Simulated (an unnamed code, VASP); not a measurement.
# PtS: VASP beside the unnamed code

File run.py:

```python
from ase import Atoms
from ase.calculators.vasp import Vasp
from ase.dft.bandgap import bandgap

atoms = Atoms(
    ['Pt', 'Pt', 'S', 'S'],
    cell=[[3.49446173, 0.0, 0.0], [0.0, 3.49446173, 0.0], [0.0, 0.0, 6.11629389]],
    scaled_positions=[[0.0, 0.5, 0.0], [0.5, 0.0, 0.5], [0.0, 0.0, 0.25], [0.0, 0.0, 0.75]],
    pbc=True,
)
calc = Vasp(
    directory='calc',
    xc='rpbe',
    pp='PBE',
    setups='recommended',
    pp_version='54',
    prec='Accurate',
    encut=520,
    ediff=1e-06,
    ismear=0,
    sigma=0.05,
    lreal=False,
    lasph=True,
    nelm=60,
    algo='Normal',
    isif=2,
    lwave=False,
    lcharg=False,
    kpts=[8, 8, 5],
    gamma=True,
    nbands=24,
)
atoms.calc = calc

print('energy (eV):', atoms.get_potential_energy())
print('free energy (eV):', atoms.get_potential_energy(force_consistent=True))
print('forces (eV/A):')
print(atoms.get_forces())
print('stress (eV/A^3, Voigt):', atoms.get_stress())
print('Fermi level (eV):', calc.get_fermi_level())
gap, top, bottom = bandgap(calc)
print('band gap (eV):', gap, 'from (spin, k, band)', top, 'to', bottom)
```

The input input.yaml:

```yaml
crystal:
  lattice:
    - [3.49446173, 0.0, 0.0]
    - [0.0, 3.49446173, 0.0]
    - [0.0, 0.0, 6.11629389]
  atoms:
    - { symbol: Pt, position: [0.0, 0.5, 0.0] }
    - { symbol: Pt, position: [0.5, 0.0, 0.5] }
    - { symbol: S, position: [0.0, 0.0, 0.25] }
    - { symbol: S, position: [0.0, 0.0, 0.75] }
hamiltonian:
  xc: rpbe
  pseudopotentials: { kind: paw }
kpoints:
  mp_grid: { grid: [8, 8, 5] }
scf:
  occupations: { method: gaussian, width: 0.05 }
output:
  forces: true
  stress: true
  eigenvalues: true
```

The cell comes from a database or a generator and needn't be the stable form of this composition.

Alike in both runs: task single point; functional RPBE; k mesh 8 × 8 × 5; occupations gaussian, width 0.05 eV; no spin polarisation.

|  | VASP | unnamed code |
| --- | --- | --- |
| version | VASP 6.6.1 | unnamed code |
| potentials or method | VASP PAW PBE potentials, release 54 (Pt, S) | unnamed-code PAW |
| plane-wave cutoff (eV) | 520 | 420 |
| valence electrons in the cell | 32 | 48 |

|  | VASP | unnamed code | unnamed code less VASP |
| --- | --- | --- | --- |
| gap on the k mesh at the Fermi level (eV) | 0.43 | 0.49 | +0.061 |
| least direct gap on the mesh (eV) | 0.43 | 0.49 | +0.061 |
| pressure (GPa) | 5.0 | 5.4 | +0.43 |
| largest component of the traceless stress (GPa) | 0.06 | 0.03 | -0.035 |

The two sets of potentials don't hold the same shells in valence.

Caveats: spin-orbit coupling is left out, which moves the levels of the heavy elements; the PAW data sets were made with another functional, which shifts forces and pressure a little (VASP); an odd mesh through Γ misses points on the zone boundary, where band edges often lie (VASP); odd divisions of the mesh miss points on the zone boundary, where band edges often lie, so the gap on the mesh can be too wide (unnamed code); the PAW data sets come from PBE, with cores solved anew for the run's functional, which leaves a small shift of forces and pressure (unnamed code). A hybrid or GW would open this gap; RPBE tends to underestimate it.

How long it took:

|  | VASP | unnamed code |
| --- | --- | --- |
| wall time | not given | 4.2 s |
| run on | 1 core | 1 thread |
| processor | Intel Xeon 6975P-C (Granite Rapids) | Intel Xeon at 2.3 GHz |
| launch command | `python run.py` | `dft run input.yaml --threads 1 --pin off --max-ram 3584MiB --backend cpu --events-out ev --progress --plain --runs-dir out` |

Each time is that of a single run on a host shared with other jobs, which can slow it. A time includes anything else that the run computed. The unnamed code was a development build.
